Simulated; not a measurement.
The system is ScAs.

```
CELL_PARAMETERS angstrom
0.00000 2.73200 2.73200
2.73200 0.00000 2.73200
2.73200 2.73200 0.00000
ATOMIC_POSITIONS crystal
As 0.50000 0.50000 0.50000
Sc 0.00000 0.00000 0.00000
```

Base run:

```yaml
Program: an electronic-structure code
Functional: PBE
Potentials_or_basis: built-in PAW
Cutoff: "420 eV (not typed: the program's choice for these potentials)"
k_mesh: 6 × 6 × 6
Occupations: fermi-dirac, width 0.05 eV
Spin: spin-orbit coupling, no magnetisation
```

Its results: band gap on the k mesh none (metal or under the smearing width); pressure 1.0 GPa.

Q: The run is repeated on the same cell with these changes: functional from PBE to LDA. What comes out?

A: Band gap on the k mesh none (metal or under the smearing width); pressure -5.3 GPa.

LDA binds more tightly than PBE, so the same cell stands under less pressure.

Caveats: the PAW data sets come from PBE, with cores solved anew for the run's functional, which leaves a small shift of forces and pressure (some runs).

Time and hardware: two timed runs behind this (inputs of 2 atoms) took 4.5 s of wall time each, on 2 threads of Intel Xeon 6975P-C (Granite Rapids). The hosts were shared with other jobs. The program was a development build.
